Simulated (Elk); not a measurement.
RbCl in Elk: the effect of functional

Crystal: RbCl.

```
Rb Cl
1.0
     0.00000    3.27400    3.27400
     3.27400    0.00000    3.27400
     3.27400    3.27400    0.00000
Rb Cl
1 1
Direct
  0.00000 0.00000 0.00000
  0.50000 0.50000 0.50000
```

Alike in all runs:

| Item | Value |
| --- | --- |
| Program | Elk 11.2.3 (patched build) |
| Task | band structure |
| Potentials or basis | APW+lo |
| rgkmax | 8 |
| k mesh | 7 × 7 × 7 |
| Occupations | fermi-dirac, width 0.05 eV |
| Spin | no spin polarisation |

```csv
functional,gap on the mesh (eV)
PBE,5.07
LDA,?
PBEsol,4.91
TB-mBJ,8.04
```

Task: What does the run with functional LDA give?

Result: gap on the mesh 4.60 eV.

Caveats: this is a model potential without an energy functional, so only levels have meaning (some runs).

Timing: 4 timed runs behind this (inputs of 2 atoms) took 11 to 35 s of wall time each, on 2 threads of Arm Neoverse V2. The hosts were shared, so the times are rough.
